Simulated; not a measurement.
K₂NiF₄: the lowest state among those tried

System: K₂NiF₄, a measured crystal structure (space group I4/mmm); the cell holds 7 atoms. Sizeable forces remain on the atoms, so the positions aren't those of the computed minimum. Source: COD entry 1527113; it may be a high-temperature, high-pressure or metastable form.

```yaml
crystal:
  lattice:
    - [-2.00300, 2.00300, 6.53800]
    - [2.00300, -2.00300, 6.53800]
    - [2.00300, 2.00300, -6.53800]
  atoms:
    - { symbol: Ni, position: [0.00000, 0.00000, 0.00000] }
    - { symbol: F, position: [0.15100, 0.15100, 0.00000] }
    - { symbol: F, position: [0.84900, 0.84900, 0.00000] }
    - { symbol: K, position: [0.35200, 0.35200, 0.00000] }
    - { symbol: K, position: [0.64800, 0.64800, 0.00000] }
    - { symbol: F, position: [0.00000, 0.50000, 0.50000] }
    - { symbol: F, position: [0.50000, 0.00000, 0.50000] }
```

Atoms are numbered from 1 in the order listed.

The calculation used DFT, PBE+U, PAW, plane waves, scalar-relativistic.

- Hubbard term (Dudarev form): U − J = 3.9 eV on Ni d, on Löwdin-orthonormalised all-electron atomic orbitals
- Plane-wave cutoff: 420 eV
- k-point mesh: 5×5×7 (Γ-centred)
- Occupations: Gaussian smearing, 0.02 eV

The total moment includes the space between the atomic spheres.

A static U favours moments and orbital order; the result depends on U and need not be the measured state. With one magnetic atom in the cell its copies can only be parallel; orders in a larger cell may lie lower.

The mesh has less symmetry than the lattice, which lowers the symmetry of the run.

Orders that need a larger cell or non-collinear spins weren't tried.

Plain SCF: the run stops at the first self-consistent solution.

The cell was converged 13 times from various starts and settings. Describe the lowest state found.

Spin-polarised, site moments Ni1 1.72, F2 0.04, F3 0.04, F6 0.06, F7 0.06 μB, total 2.00 μB per cell, a gap of 3.19 eV on the k-mesh.

What is the energy gained by magnetism, per atom?

273 meV/atom (1.91 eV per cell); the unpolarised solution has no gap on the mesh and a pressure of 2.1 GPa against 4.0 GPa.

Start: usual moment scaled by 0.1, plain SCF [Ni1 0.20 μB]. Give the end state and its height above the lowest.

It converges in 30 iterations to a state 163 meV/atom above the lowest: spin-polarised, site moments Ni1 0.71, F2 0.03, F3 0.03, F6 0.00, F7 0.00 μB, total 0.81 μB per cell, no gap on the k-mesh. The program read a negative dielectric response at the close, so it may be a saddle point.

A run starts from: whole orbital fillings typed, random choice 2 of orbitals (Ni1 5 up 2 down), symmetry off, plain SCF [spin density started apart from these, at Ni1 2.00 μB]. What does it converge to?

It converges in 17 iterations to a state 126 meV/atom above the lowest: spin-polarised, site moments Ni1 1.73, F2 0.04, F3 0.04, F6 0.03, F7 0.03 μB, total 2.00 μB per cell, a gap of 1.46 eV on the k-mesh.

Which atoms feel the largest force in the lowest state, and how large is it?

F2, F3: 0.63 eV/Å.

Machine: 2 threads of Arm Neoverse V1, on a shared host.

About how long does the run “usual moment, plain SCF [Ni1 2.00 μB]” take there, and how much memory does it need?

32 s, 0.71 GiB (17 iterations, 54 k-points after symmetry).
